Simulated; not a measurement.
## Hf2HC under changes of volume

One of the cells (12.145 Å³/atom); the others are scaled copies at fixed shape and fractional positions:

```
Hf C H
1.0
     1.64564    0.95011    5.17841
    -1.64564    0.95011    5.17841
     0.00000   -1.90023    5.17841
Hf C H
2 1 1
Direct
  0.24456 0.24456 0.24456
  0.75544 0.75544 0.75544
  0.50000 0.50000 0.50000
  0.00000 0.00000 0.00000
```

The cell comes from a database or a generator and needn't be the stable form of this composition.

- Program: an electronic-structure code
- Functional: PBE
- Potentials or basis: built-in PAW
- Cutoff: 420 eV (not typed: the program's choice for these potentials)
- k mesh: 9 × 9 × 9
- Occupations: fermi-dirac, width 0.05 eV
- Spin: no spin polarisation

```tsv
volume (Å³/atom)	energy over the lowest point (meV/atom)	pressure (GPa)	largest force (eV/Å)
11.416	45.28	16.9	0.829
11.659	23.65	11.8	0.580
11.902	?	?	?
12.145	1.64	3.0	0.140
12.388	0.00	-0.7	0.052
12.631	3.84	-4.2	0.228
12.874	12.66	-7.3	0.390
```

Q: What does the run at 11.902 Å³/atom give?

A: Energy over the lowest point 9.33 meV/atom; pressure 7.2 GPa; largest force 0.351 eV/Å.

Worked out: A Birch-Murnaghan fit of order 3 (a polynomial in V^(-2/3)) to the other rows has its minimum at 12.34 Å³/atom with B0 = V·E''(V) = 187 GPa and B' = 3.8 at fixed shape and positions, which overstates the stiffness. It gives 9.33 meV/atom at 11.902 Å³/atom, against the run's 9.33, and -dE/dV = 7.2 GPa, against 7.2.

Energies are extrapolated to zero smearing.

Timing: 7 timed runs behind this (PBE single point; inputs of 4 atoms) needed 3.6 to 6 s of wall time each (median 3.8 s), on 2 threads of Arm Neoverse V1. Launch command: `dft run input.yaml --threads 2 --pin off --max-ram 5120MiB --backend cpu --events-out ev --progress --plain --runs-dir out`. The hosts were shared with other jobs. The program was a development build.
